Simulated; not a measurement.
Clamped-ion strain scan in Al2O3

Level of theory: DFT LDA, scalar-relativistic, plane waves, PAW. Settings: plane waves to 420 eV, k-mesh 12×12×4 (Γ-centred), Gaussian smearing 0.05 eV. No spin polarisation. Energies are free energies at this smearing, counted from the undisturbed cell; pressure is positive in compression.

Zero of the scan (as given, not relaxed at this level; it stands at -7.0 GPa; this form isn't the usual structure):

```xyz
5
Lattice="2.8843 0.0000 0.0000 -1.4422 2.4979 0.0000 0.0000 0.0000 9.3368" Properties=species:S:1:pos:R:3 pbc="T T T"
Al    1.4422    2.4979    1.4004
Al    1.4422    2.4979    7.9363
O     0.0000    1.6653    2.0757
O     1.4422    0.8326    0.0000
O     0.0000    1.6653    7.2610
```

The cell holds layers and no dispersion correction was added, so their binding is poorly described.

The cell is strained by ε times the Voigt pattern (1, 0, 0, 0, 0, 0) (xx, yy, zz, yz, xz, xy; engineering shear) with fractional coordinates fixed.

ε, ΔE (meV/atom) and a bar:
```
  -0.1000      111.4 ###################
  -0.0750       44.1 ########
  -0.0500        6.0 ##
  -0.0250       -7.4
   0.0000        0.0 #
   0.0250       24.8 #####
   0.0500       64.1 ############
   0.0750      115.4 ####################
   0.0875      144.9 #########################
   0.1000      176.5 ##############################
```

Run times: 10 of the runs behind this (LDA single point; inputs of 5 atoms) took 19 to 41 s of wall time each (median 28 s), on one thread of Intel Xeon at 2.5 GHz (Skylake/Cascade Lake). Launch command: `dft run input.yaml --threads 1 --pin off --max-ram 2560MiB --backend cpu --events-out ev --progress --plain --runs-dir out`. The hosts were shared with other jobs. The program was a development build.
